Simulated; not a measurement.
A run of the program:

Contents of input.yaml:

```yaml
crystal:
  lattice:
    - [0.0, 2.7255, 2.7255]
    - [2.7255, 0.0, 2.7255]
    - [2.7255, 2.7255, 0.0]
  atoms:
    - { symbol: Se, position: [0.475485, 0.542163, 0.494079] }
    - { symbol: Mg, position: [-0.001781, -0.004867, -0.01235] }
hamiltonian:
  xc: pbesol
  pseudopotentials: { kind: paw, partial_waves: polarizable }
kpoints:
  mp_grid: { grid: [7, 7, 7] }
scf:
  occupations: { method: gaussian, width: 0.025 }
  lower_state_search: full
  initial_density: { chi_scale: 0.3 }
output:
  forces: true
  stress: true
relax:
  f_tol: 0.01
  max_steps: 40
```

Potentials or basis: built-in PAW polarizable.

Run with:

```bash
$ dft run input.yaml --threads 1 --pin off --max-ram 2560MiB --backend cpu --events-out ev --progress --plain --runs-dir out
```

Hardware: 1 thread of Arm Neoverse V2, with other jobs on the host.

Question: Estimate the wall time of this run.

Answer: Wall time 64 s on 1 thread of Arm Neoverse V2, on a shared host, peak memory 0.48 GiB. Counts: scf iterations 27, plane waves 749, k points 172, bands 17, ion steps 5.
